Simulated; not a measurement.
**GeS under changes of volume**

One of the cells (20.648 Å³/atom); the others are scaled copies at fixed shape and fractional positions:

```
Ge S
1.0
     1.93412   -5.52900    0.00000
     1.93412    5.52900    0.00000
     0.00000    0.00000    3.86175
Ge S
2 2
Direct
  0.13830 0.86170 0.25000
  0.86170 0.13830 0.75000
  0.35090 0.64910 0.25000
  0.64910 0.35090 0.75000
```

Measurements of this composition are mostly on another form, of space group No. 62.

```yaml
Program: an electronic-structure code
Functional: LDA
Potentials_or_basis: built-in PAW
Cutoff: "420 eV (not typed: the program's choice for these potentials)"
k_mesh: 7 × 7 × 7
Occupations: fermi-dirac, width 0.05 eV
Spin: no spin polarisation
```

```tsv
volume (Å³/atom)	energy over the lowest point (meV/atom)	pressure (GPa)	gap on the mesh (eV)	largest force (eV/Å)
19.409	0.00	0.6	0.50	0.496
19.822	0.36	-0.9	0.58	0.349
20.235	4.40	-2.2	0.65	0.214
20.648	11.76	-3.5	0.72	0.088
21.061	?	?	?	?
21.474	35.11	-5.5	0.84	0.261
21.887	50.55	-6.4	0.90	0.382
```

Task: What does the run at 21.061 Å³/atom give?

Result: Energy over the lowest point 22.09 meV/atom; pressure -4.5 GPa; gap on the mesh 0.78 eV; largest force 0.132 eV/Å.

Worked out: A Birch-Murnaghan fit of order 3 (a polynomial in V^(-2/3)) to the other rows has its minimum at 19.58 Å³/atom with B0 = V·E''(V) = 72 GPa and B' = 4.0 at fixed shape and positions, which overstates the stiffness. It gives 22.09 meV/atom at 21.061 Å³/atom, against the run's 22.09, and -dE/dV = -4.5 GPa, against -4.5. A straight line through the other rows of the gap, of slope 3.3 eV per unit of ln V, gives 0.78 eV, against the run's 0.78.

Energies are extrapolated to zero smearing.

Caveats: odd divisions of the mesh miss points on the zone boundary, where band edges often lie, so the gap on the mesh can be too wide; the PAW data sets come from PBE, with cores solved anew for the run's functional, which leaves a small shift of forces and pressure.

A mesh can miss the band edges. Spin-orbit coupling on Ge is left out.

Cost: 7 timed runs behind this (LDA single point; inputs of 4 atoms) took 3.8 to 5.2 s of wall time each (median 4.2 s), on one thread of Intel Xeon at 2.3 GHz. Launch command: `dft run input.yaml --threads 1 --pin off --max-ram 3584MiB --backend cpu --events-out ev --progress --plain --runs-dir out`. The hosts were shared, so the times are rough. The program was a development build.
